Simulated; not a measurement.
Crystal: SnSe.

```
CELL_PARAMETERS angstrom
0.00000 3.01000 3.01000
3.01000 0.00000 3.01000
3.01000 3.01000 0.00000
ATOMIC_POSITIONS crystal
Sn 0.00000 0.00000 0.00000
Se 0.50000 0.50000 0.50000
```

Measurements of this composition are mostly on another form, of space group No. 62.

* Program: an electronic-structure code
* Task: single point
* Functional: PBE
* Potentials or basis: built-in PAW
* Cutoff: 420 eV (not typed: the program's choice for these potentials)
* k mesh: 8 × 8 × 8
* Occupations: fermi-dirac, width 0.05 eV
* Spin: no spin polarisation

On this cell: pressure 0.9 GPa; largest force zero by symmetry; band gap on the k mesh 0.58 eV, direct.

The same run follows on a disturbed copy (atoms moved at random, drawn with an rms of 0.05 Å):

```xyz
2
Lattice="0.0000 3.0100 3.0100 3.0100 0.0000 3.0100 3.0100 3.0100 0.0000" Properties=species:S:1:pos:R:3 pbc="T T T"
Sn    0.0262   -0.0361   -0.0484
Se    3.0363    3.0100    3.0145
```

**Question.** What changes?

**Answer.** The energy moves by +0.1 meV/atom; pressure 1.0 GPa; largest force 0.008 eV/Å; band gap on the k mesh 0.57 eV, direct.

Forces on the atoms (eV/Å):
```
Sn   0.000  0.004  0.007
Se   0.000 -0.004 -0.007
```

Caveats: spin-orbit coupling is left out, which moves the levels of the heavy elements.

A k mesh can miss the band edges.

Time and hardware: of two timed runs behind this (PBE single point; inputs of 2 atoms), the shorter needed 2.3 s of wall time and the longer 17 s, on one thread of Intel Xeon at 2.3 GHz. Launch command: `dft run input.yaml --threads 1 --pin off --max-ram 3584MiB --backend cpu --events-out ev --progress --plain --runs-dir out`. The hosts were shared, so the times are rough. The program was a development build.
